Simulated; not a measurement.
**MgO2: the effect of functional**

MgO2:

```
Mg O
1.0
     1.60476    0.92651    3.49398
    -1.60476    0.92651    3.49398
     0.00000   -1.85302    3.49398
Mg O
1 2
Cartesian
  0.0000 0.0000 0.0000
  0.0000 0.0000 5.9874
  0.0000 0.0000 4.4945
```

The cell comes from a database or a generator and needn't be the stable form of this composition.

Alike in all runs:

```yaml
Program: an electronic-structure code
Task: band structure
Potentials_or_basis: all-electron LAPW, scalar-relativistic
Basis_error_allowed: 0.002 eV/atom
k_mesh: 10 × 10 × 10
Occupations: fermi-dirac, width 0.05 eV
Spin: no spin polarisation
```

**Question.** One run gave: gap on the mesh 2.94 eV; pressure -5.3 GPa; largest force 0.15 eV/Å. Which functional did it use?
A. LDA
B. r2SCAN
C. PBEsol

**Answer.** B.

| functional | cutoff | gap on the mesh (eV) | pressure (GPa) | largest force (eV/Å) |
| --- | --- | --- | --- | --- |
| PBEsol | 552 eV (chosen from the basis error) | 2.24 | -4.8 | 0.30 |
| LDA | 553 eV (chosen from the basis error) | 2.19 | -9.9 | 0.42 |
| r2SCAN | 553 eV (chosen from the basis error) | 2.94 | -5.3 | 0.15 |

A k mesh can miss the band edges.

Wall time of the runs with 3 atoms in the input: LDA band structure, 15 s; PBEsol band structure, 15 s; r2SCAN band structure, 16 s. They ran on 2 threads of Arm Neoverse V2. This isn't a like-for-like benchmark. The hosts were shared, so the times are rough. The program was a development build.
